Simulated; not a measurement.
# Fe2O3 (Hematite) (R-3c): a series of runs, part 2 of 2

The steps go on from the part before.

## (4) Single point, exchange-only PBE, collinear spin, ferromagnetic start, 9.69 Å³/atom (volume scaled by 0.96)

Contents of input.yaml:

```yaml
crystal:
  lattice:
    - [2.4849552861, 1.4346896034, 4.5286230251]
    - [-2.4849552861, 1.4346896034, 4.5286230251]
    - [0.0, -2.8693792067, 4.5286230251]
  atoms:
    - { symbol: Fe, position: [0.3553, 0.3553, 0.3553], spin: 3.0 }
    - { symbol: Fe, position: [0.1447, 0.1447, 0.1447], spin: 3.0 }
    - { symbol: Fe, position: [0.6447, 0.6447, 0.6447], spin: 3.0 }
    - { symbol: Fe, position: [0.8553, 0.8553, 0.8553], spin: 3.0 }
    - { symbol: O, position: [0.5559, 0.25, 0.9441] }
    - { symbol: O, position: [0.25, 0.9441, 0.5559] }
    - { symbol: O, position: [0.9441, 0.5559, 0.25] }
    - { symbol: O, position: [0.4441, 0.75, 0.0559] }
    - { symbol: O, position: [0.75, 0.0559, 0.4441] }
    - { symbol: O, position: [0.0559, 0.4441, 0.75] }
hamiltonian:
  xc: { exchange: pbe, correlation: none }
  pseudopotentials: { kind: paw }
magnetization:
  spin_polarized: true
kpoints:
  mp_grid: { grid: [7, 7, 7] }
scf:
  occupations: { method: fermi_dirac, width: 0.05 }
output:
  forces: true
  stress: true
  eigenvalues: true
  write_density: true
  write_potential: true
  elf: true
  volumetric_format: npy
```

The run is started by

```bash
$ dft run input.yaml --threads 2 --pin off --max-ram 5120MiB --backend cpu --events-out ev --progress --plain --runs-dir out
```

Wall time 34 s (2 threads of Intel Xeon Platinum 8259CL at 2.50GHz (Skylake/Cascade Lake), shared host); peak memory 0.79 GiB.

Results (log left out):

* Free energy: -21147.8018 eV
* Pressure: 33.6 GPa
* Largest force: 0.525 eV/Å
* Band gap on the k mesh: none (metal or under the smearing width)
* Net moment: 16.37 μB per cell
* Absolute moment: 16.37 μB per cell
* Site moments: Fe +3.30; O +0.26 μB

Caveat: the magnetic or orbital state may not be the lowest; the pressure holds a Pulay correction of +0.9 GPa for the finite cutoff; semilocal functionals often make such compounds metallic where correlation or magnetic order opens a gap, which also shifts bond lengths; only a ferromagnetic start was run, and an antiferromagnetic order may lie lower in energy; the PAW data sets come from PBE, with cores solved anew for the run's functional, which leaves a small shift of forces and pressure.

## (5) Single point, exchange-only PBE, collinear spin, ferromagnetic start, 9.89 Å³/atom (volume scaled by 0.98)

Edit input.yaml of step 4 so:

```diff
@@ -2,5 +2,5 @@
   lattice:
-    - [2.4849552861, 1.4346896034, 4.5286230251]
-    - [-2.4849552861, 1.4346896034, 4.5286230251]
-    - [0.0, -2.8693792067, 4.5286230251]
+    - [2.5020934503, 1.4445843271, 4.559855895]
+    - [-2.5020934503, 1.4445843271, 4.559855895]
+    - [0.0, -2.8891686542, 4.559855895]
   atoms:
@@ -29,5 +29 @@
   eigenvalues: true
-  write_density: true
-  write_potential: true
-  elf: true
-  volumetric_format: npy
```

The run is started by

```bash
$ dft run input.yaml --threads 2 --pin off --max-ram 5120MiB --backend cpu --events-out ev --progress --plain --runs-dir out
```

Wall time 31 s (2 threads of Intel Xeon Platinum 8259CL at 2.50GHz (Skylake/Cascade Lake), shared host); peak memory 0.79 GiB.

It converged, with:

| Quantity | Value |
| --- | --- |
| Free energy | -21148.2016 eV |
| Pressure | 30.0 GPa |
| Largest force | 0.351 eV/Å |
| Band gap on the k mesh | none (metal or under the smearing width) |
| Net moment | 17.10 μB per cell |
| Absolute moment | 17.11 μB per cell |
| Site moments | Fe +3.42; O +0.29 μB |

Caveat: the magnetic or orbital state may not be the lowest; the pressure holds a Pulay correction of +0.8 GPa for the finite cutoff; semilocal functionals often make such compounds metallic where correlation or magnetic order opens a gap, which also shifts bond lengths; only a ferromagnetic start was run, and an antiferromagnetic order may lie lower in energy; the PAW data sets come from PBE, with cores solved anew for the run's functional, which leaves a small shift of forces and pressure.

## (6) Single point, exchange-only PBE, collinear spin, ferromagnetic start, 10.09 Å³/atom

Edit input.yaml of step 5 so:

```diff
@@ -2,5 +2,5 @@
   lattice:
-    - [2.5020934503, 1.4445843271, 4.559855895]
-    - [-2.5020934503, 1.4445843271, 4.559855895]
-    - [0.0, -2.8891686542, 4.559855895]
+    - [2.519, 1.4543453281, 4.5906666667]
+    - [-2.519, 1.4543453281, 4.5906666667]
+    - [0.0, -2.9086906562, 4.5906666667]
   atoms:
```

Potentials or basis: built-in PAW.

The run is started by

```bash
$ dft run input.yaml --threads 2 --pin off --max-ram 5120MiB --backend cpu --events-out ev --progress --plain --runs-dir out
```

Run time: 37 s. Hardware: 2 threads of Intel Xeon Platinum 8259CL at 2.50GHz (Skylake/Cascade Lake), shared host; peak memory 0.79 GiB.

Results (log left out):

| Property | Result |
| --- | --- |
| Free energy | -21148.5583 eV |
| Pressure | 26.7 GPa |
| Largest force | 0.190 eV/Å |
| Band gap on the k mesh | none (metal or under the smearing width) |
| Net moment | 17.82 μB per cell |
| Absolute moment | 17.82 μB per cell |
| Site moments | Fe +3.54; O +0.33 μB |

Caveat: the magnetic or orbital state may not be the lowest; the pressure holds a Pulay correction of +0.8 GPa for the finite cutoff; semilocal functionals often make such compounds metallic where correlation or magnetic order opens a gap, which also shifts bond lengths; only a ferromagnetic start was run, and an antiferromagnetic order may lie lower in energy; the PAW data sets come from PBE, with cores solved anew for the run's functional, which leaves a small shift of forces and pressure.

## (7) Single point, exchange-only PBE, collinear spin, ferromagnetic start, 10.29 Å³/atom (volume scaled by 1.02)

Edit input.yaml of step 6 so:

```diff
@@ -2,5 +2,5 @@
   lattice:
-    - [2.519, 1.4543453281, 4.5906666667]
-    - [-2.519, 1.4543453281, 4.5906666667]
-    - [0.0, -2.9086906562, 4.5906666667]
+    - [2.5356826054, 1.4639770348, 4.6210693187]
+    - [-2.5356826054, 1.4639770348, 4.6210693187]
+    - [0.0, -2.9279540696, 4.6210693187]
   atoms:
@@ -29 +29,5 @@
   eigenvalues: true
+  write_density: true
+  write_potential: true
+  elf: true
+  volumetric_format: npy
```

The run is started by

```bash
$ dft run input.yaml --threads 2 --pin off --max-ram 5120MiB --backend cpu --events-out ev --progress --plain --runs-dir out
```

Run time: 80 s. Hardware: 2 threads of Intel Xeon Platinum 8259CL at 2.50GHz (Skylake/Cascade Lake), shared host; peak memory 0.8 GiB.

The run converged. Its results:

```yaml
Free_energy: -21148.8744 eV
Pressure: 23.5 GPa
Largest_force: 0.146 eV/Å
Band_gap_on_the_k_mesh: none (metal or under the smearing width)
Net_moment: 18.43 μB per cell
Absolute_moment: 18.43 μB per cell
Site_moments: Fe +3.63; O +0.37 μB
```

Caveat: the magnetic or orbital state may not be the lowest; the pressure holds a Pulay correction of +0.8 GPa for the finite cutoff; semilocal functionals often make such compounds metallic where correlation or magnetic order opens a gap, which also shifts bond lengths; only a ferromagnetic start was run, and an antiferromagnetic order may lie lower in energy; the PAW data sets come from PBE, with cores solved anew for the run's functional, which leaves a small shift of forces and pressure.

## (8) Single point, exchange-only PBE, collinear spin, ferromagnetic start, 10.49 Å³/atom (volume scaled by 1.04)

Edit input.yaml of step 7 so:

```diff
@@ -2,5 +2,5 @@
   lattice:
-    - [2.5356826054, 1.4639770348, 4.6210693187]
-    - [-2.5356826054, 1.4639770348, 4.6210693187]
-    - [0.0, -2.9279540696, 4.6210693187]
+    - [2.5521485382, 1.4734836456, 4.6510771032]
+    - [-2.5521485382, 1.4734836456, 4.6510771032]
+    - [0.0, -2.9469672911, 4.6510771032]
   atoms:
@@ -29,5 +29 @@
   eigenvalues: true
-  write_density: true
-  write_potential: true
-  elf: true
-  volumetric_format: npy
```

The run is started by

```bash
$ dft run input.yaml --threads 2 --pin off --max-ram 5120MiB --backend cpu --events-out ev --progress --plain --runs-dir out
```

Run time: 55 s. Hardware: 2 threads of Intel Xeon Platinum 8259CL at 2.50GHz (Skylake/Cascade Lake), shared host; peak memory 0.81 GiB.

Results (log left out):

```yaml
Free_energy: -21149.1495 eV
Pressure: 20.2 GPa
Largest_force: 0.147 eV/Å
Band_gap_on_the_k_mesh: none (metal or under the smearing width)
Net_moment: 18.92 μB per cell
Absolute_moment: 18.92 μB per cell
Site_moments: Fe +3.70; O +0.40 μB
```

Caveat: the magnetic or orbital state may not be the lowest; the pressure holds a Pulay correction of +0.8 GPa for the finite cutoff; semilocal functionals often make such compounds metallic where correlation or magnetic order opens a gap, which also shifts bond lengths; only a ferromagnetic start was run, and an antiferromagnetic order may lie lower in energy; the PAW data sets come from PBE, with cores solved anew for the run's functional, which leaves a small shift of forces and pressure.

## (9) Single point, exchange-only PBE, collinear spin, ferromagnetic start, 10.70 Å³/atom (volume scaled by 1.06)

Edit input.yaml of step 8 so:

```diff
@@ -2,5 +2,5 @@
   lattice:
-    - [2.5521485382, 1.4734836456, 4.6510771032]
-    - [-2.5521485382, 1.4734836456, 4.6510771032]
-    - [0.0, -2.9469672911, 4.6510771032]
+    - [2.5684046997, 1.4828691448, 4.6807025968]
+    - [-2.5684046997, 1.4828691448, 4.6807025968]
+    - [0.0, -2.9657382895, 4.6807025968]
   atoms:
```

Potentials or basis: built-in PAW.

The run is started by

```bash
$ dft run input.yaml --threads 2 --pin off --max-ram 5120MiB --backend cpu --events-out ev --progress --plain --runs-dir out
```

It took 57 s on 2 threads of Intel Xeon Platinum 8259CL at 2.50GHz (Skylake/Cascade Lake), shared host; peak memory 0.81 GiB.

The run converged. Its results:

```
Free energy            : -21149.3823 eV
Pressure               : 16.9 GPa
Largest force          : 0.150 eV/Å
Band gap on the k mesh : none (metal or under the smearing width)
Net moment             : 19.28 μB per cell
Absolute moment        : 19.28 μB per cell
Site moments           : Fe +3.76; O +0.42 μB
```

Caveat: the magnetic or orbital state may not be the lowest; the pressure holds a Pulay correction of +0.8 GPa for the finite cutoff; semilocal functionals often make such compounds metallic where correlation or magnetic order opens a gap, which also shifts bond lengths; only a ferromagnetic start was run, and an antiferromagnetic order may lie lower in energy; the PAW data sets come from PBE, with cores solved anew for the run's functional, which leaves a small shift of forces and pressure.

## (10) Equation of state, exchange-only PBE, collinear spin, ferromagnetic start

No new run: the results of the series are fitted here.

What came out:

```yaml
Equilibrium_volume: outside the volumes run
```

Energy against volume, from the lowest point:
| volume (Å³/atom) | energy (meV/atom) |
| --- | --- |
| 9.485 | 202.78 |
| 9.687 | 158.05 |
| 9.889 | 118.07 |
| 10.091 | 82.40 |
| 10.293 | 50.79 |
| 10.494 | 23.28 |
| 10.696 | 0.00 |

Caveat: the potentials were made for another functional, which shifts forces and pressure.

## (11) Band structure, PBE, collinear spin, ferromagnetic start

Edit input.yaml of step 9 so:

```diff
@@ -2,5 +2,5 @@
   lattice:
-    - [2.5684046997, 1.4828691448, 4.6807025968]
-    - [-2.5684046997, 1.4828691448, 4.6807025968]
-    - [0.0, -2.9657382895, 4.6807025968]
+    - [2.519, 1.4543453281, 4.5906666667]
+    - [-2.519, 1.4543453281, 4.5906666667]
+    - [0.0, -2.9086906562, 4.5906666667]
   atoms:
@@ -17,4 +17,4 @@
 hamiltonian:
-  xc: { exchange: pbe, correlation: none }
-  pseudopotentials: { kind: paw }
+  xc: pbe
+  pseudopotentials: { kind: nc, source: spms }
 magnetization:
@@ -23,4 +23,12 @@
   mp_grid: { grid: [7, 7, 7] }
+  band_path:
+    path:
+      - [[0.0, 0.0, 0.0], [0.5, 0.0, 0.0], [0.5, 0.2335768627, -0.2335768627]]
+      - [[0.7664231373, 0.5, 0.2335768627], [0.5, 0.5, 0.5], [0.0, 0.0, 0.0], [0.3667884314, 0.0, -0.3667884314]]
+      - [[0.6332115686, 0.3667884314, 0.0], [0.5, 0.5, 0.0], [0.6332115686, 0.6332115686, 0.2335768627], [0.5, 0.5, 0.5]]
+      - [[0.5, 0.0, 0.0], [0.7664231373, 0.3667884314, 0.3667884314]]
+    npoints: 10
 scf:
   occupations: { method: fermi_dirac, width: 0.05 }
+  n_extra_bands: 25
 output:
@@ -29 +37,2 @@
   eigenvalues: true
+  fatbands: true
```

Potentials or basis: SPMS NC.

The run is started by

```bash
$ dft run input.yaml --threads 2 --pin off --max-ram 5120MiB --backend cpu --events-out ev --progress --plain --runs-dir out
```

What it wrote:

```text
Warning: RAYON_NUM_THREADS=2 ignored (pool sized by the plan → 2); use --threads N
[... 84 lines left out ...]
  k-point 2 ↑: bands = ["-77.6030", "-77.6008", "-77.5999", "-77.5980", "-44.1049", "-44.1048", "-44.1030", "-44.0977", "-44.0838", "-44.0820", "-44.0792", "-44.0765", "-44.0680", "-44.0643", "-44.0410", "-44.0403", "-7.5299", "-6.5478", "-6.2748", "-6.2743", "-6.2413", "-6.2092", "4.6169", "5.1168", "5.2407", "5.3947", "5.3980", "5.5528", "6.0159", "6.0967", "6.1072", "6.4513", "6.7153", "6.9061", "7.2955", "7.5534", "8.0258", "8.1124", "8.1662", "8.3083", "8.4260", "8.4740", "8.7214", "8.8551", "8.9644", "8.9968", "9.2675", "9.3869", "9.5290", "9.8131", "9.9640", "10.3383", "10.9897", "11.0082", "11.5025", "11.6522", "12.0499", "12.0958", "12.2928", "12.3547", "17.3844", "20.8690", "21.1674", "21.3225", "21.7309", "22.5867", "23.6632", "23.9601", "24.0833", "24.3467", "24.7574", "25.7988", "25.8337", "26.3391", "26.8859"]
  k-point 43 ↓: bands = ["-74.9253", "-74.9251", "-74.9212", "-74.9210", "-40.4743", "-40.4728", "-40.4683", "-40.4669", "-40.4443", "-40.4431", "-40.4409", "-40.4389", "-40.3867", "-40.3859", "-40.3618", "-40.3616", "-6.6877", "-6.5830", "-5.8215", "-5.7767", "-5.7187", "-5.6891", "6.0572", "6.1432", "6.4245", "6.5263", "6.9019", "6.9702", "7.0158", "7.1851", "7.4635", "7.5428", "7.7036", "7.7505", "8.8417", "8.9440", "9.1547", "9.2761", "9.4404", "9.6151", "12.2884", "12.3153", "12.3765", "12.3793", "12.5416", "12.6050", "12.6914", "12.7093", "12.8215", "12.8949", "13.0397", "13.1115", "13.9429", "14.0307", "14.1991", "14.3144", "14.5690", "14.7279", "14.9437", "15.0078", "19.3526", "19.6334", "22.8866", "23.1165", "23.4987", "23.9159", "24.1444", "24.6787", "24.7772", "24.9933", "26.1883", "26.5730", "26.5960", "27.0169", "27.0398"]
```

Wall time 4.2 min (2 threads of Intel Xeon Platinum 8259CL at 2.50GHz (Skylake/Cascade Lake), shared host); peak memory 2.4 GiB.

What came out:

```yaml
Free_energy: -15445.6348 eV
Pressure: 1.2 GPa
Largest_force: 0.634 eV/Å
Band_gap_on_the_k_mesh: none (metal or under the smearing width)
Net_moment: 16.04 μB per cell
Absolute_moment: 16.05 μB per cell
Site_moments: Fe +3.21; O +0.25 μB
```

Forces on the atoms (eV/Å):
```
Fe   0.000  0.000 -0.634
Fe   0.000  0.000  0.634
Fe   0.000  0.000  0.634
Fe   0.000  0.000 -0.634
O    0.037  0.064  0.000
O    0.037 -0.064  0.000
O   -0.074  0.000  0.000
O   -0.037 -0.064  0.000
O   -0.037  0.064  0.000
O    0.074  0.000  0.000
```

Levels at the corners of the path, in eV from the Fermi level:
Spin up:
```tsv
point	band 55	band 56	band 57	band 58	band 59	band 60	band 61	band 62
Γ	-0.86	-0.86	-0.02	-0.02	0.55	0.55	3.79	7.77
L	-0.59	-0.59	-0.45	-0.45	-0.02	-0.02	7.03	7.03
B1	-0.78	-0.78	-0.11	-0.11	0.20	0.20	7.85	7.85
B	-0.78	-0.78	-0.11	-0.11	0.20	0.20	7.85	7.85
Z	-1.12	-1.12	0.08	0.08	0.08	0.08	6.35	6.35
Γ	-0.86	-0.86	-0.02	-0.02	0.55	0.55	3.79	7.77
X	-1.06	-0.42	-0.36	0.00	0.12	0.31	7.65	7.71
Q	-1.06	-0.42	-0.36	0.00	0.12	0.31	7.65	7.71
F	-1.20	-0.88	-0.25	0.10	0.17	0.32	7.50	7.71
P1	-1.07	-0.65	-0.23	-0.19	0.07	0.31	7.73	7.78
Z	-1.12	-1.12	0.08	0.08	0.08	0.08	6.35	6.35
L	-0.59	-0.59	-0.45	-0.45	-0.02	-0.02	7.03	7.03
P	-1.07	-0.65	-0.23	-0.19	0.07	0.31	7.73	7.78
```
Spin down:
```csv
point,band 38,band 39,band 40,band 41,band 42,band 43,band 44,band 45,band 46,band 47
Γ,-2.31,-2.31,-2.28,-0.10,-0.10,-0.10,0.26,0.26,0.29,0.29
L,-3.16,-2.31,-2.31,-0.31,-0.31,0.37,0.37,0.54,0.54,0.60
B1,-3.03,-2.51,-2.51,-0.27,-0.27,0.11,0.11,0.41,0.41,0.64
B,-3.03,-2.51,-2.51,-0.27,-0.27,0.11,0.11,0.41,0.41,0.64
Z,-2.80,-2.80,-2.80,0.19,0.19,0.19,0.19,0.43,0.43,0.54
Γ,-2.31,-2.31,-2.28,-0.10,-0.10,-0.10,0.26,0.26,0.29,0.29
X,-2.80,-2.72,-2.34,-0.37,-0.29,0.13,0.13,0.37,0.53,0.55
Q,-2.80,-2.72,-2.34,-0.37,-0.29,0.13,0.13,0.37,0.53,0.55
F,-3.07,-2.85,-2.42,-0.24,-0.19,-0.02,0.06,0.33,0.48,0.49
P1,-2.90,-2.89,-2.42,-0.22,-0.13,-0.05,0.19,0.46,0.47,0.49
Z,-2.80,-2.80,-2.80,0.19,0.19,0.19,0.19,0.43,0.43,0.54
L,-3.16,-2.31,-2.31,-0.31,-0.31,0.37,0.37,0.54,0.54,0.60
P,-2.90,-2.89,-2.42,-0.22,-0.13,-0.05,0.19,0.46,0.47,0.49
```

Caveat: the pressure holds a Pulay correction of +0.5 GPa for the finite cutoff; semilocal functionals often make such compounds metallic where correlation or magnetic order opens a gap, which also shifts bond lengths; only a ferromagnetic start was run, and an antiferromagnetic order may lie lower in energy. With open d or f shells a metallic result of PBE can be an artefact of self-interaction; +U or a hybrid may open a gap.
